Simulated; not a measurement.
Wanted: the native input for a run.

```yaml
Task: relaxation of cell and atoms
Functional: PBE
Potentials_or_basis: built-in PAW
Cutoff: "420 eV (not typed: the program's choice for these potentials)"
k_mesh: 12 × 12 × 11
Occupations: fermi-dirac, width 0.05 eV
Spin: no spin polarisation
```

The system is Si.

```
Si
1.0
     2.62054    0.00000    0.00000
    -1.31027    2.26946    0.00000
     0.00000    0.00000    2.46635
Si
1
Direct
  0.00000 0.00000 0.00000
```

This isn't the form of Si at room conditions, which is diamond.

The input as run:

input.yaml

```yaml
crystal:
  lattice:
    - [2.6205428149, 0.0, 0.0]
    - [-1.3102714075, 2.2694566494, 0.0]
    - [0.0, 0.0, 2.46635439]
  atoms:
    - { symbol: Si, position: [0.0, 0.0, 0.0] }
hamiltonian:
  xc: pbe
  pseudopotentials: { kind: paw }
kpoints:
  mp_grid: { grid: [12, 12, 11] }
scf:
  occupations: { method: fermi_dirac, width: 0.05 }
output:
  forces: true
  stress: true
  eigenvalues: true
relax:
  f_tol: 0.01
  max_steps: 40
  cell: { stress_tol: 0.05 }
```

Potentials or basis: built-in PAW.

Run with:

```sh
$ dft run input.yaml --threads 2 --pin off --max-ram 5632MiB --backend cpu --events-out ev --progress --plain --runs-dir out
```

Results of the run:

| Property | Result |
| --- | --- |
| Relaxed volume | 15.05 Å³/atom |
| Relaxed cell | a = 2.633 Å, b = 2.633 Å, c = 2.506 Å, α = 90.00°, β = 90.00°, γ = 120.00° |
| Space group after relaxing (to 0.05 Å) | P6/mmm (No. 191) |
| Energy gained by relaxing | 5.1 meV/atom |
| Ionic steps | 6 |
| Pressure after relaxing | 0.0 GPa |
| Band gap on the k mesh | none (metal or under the smearing width) |

Caveat: the plane-wave basis is chosen anew once the cell has moved, so the energies of steps on either side of that aren't comparable.

Run time: 3.3 s on 2 threads of Arm Neoverse V1 (shared host), peak memory 0.26 GiB.
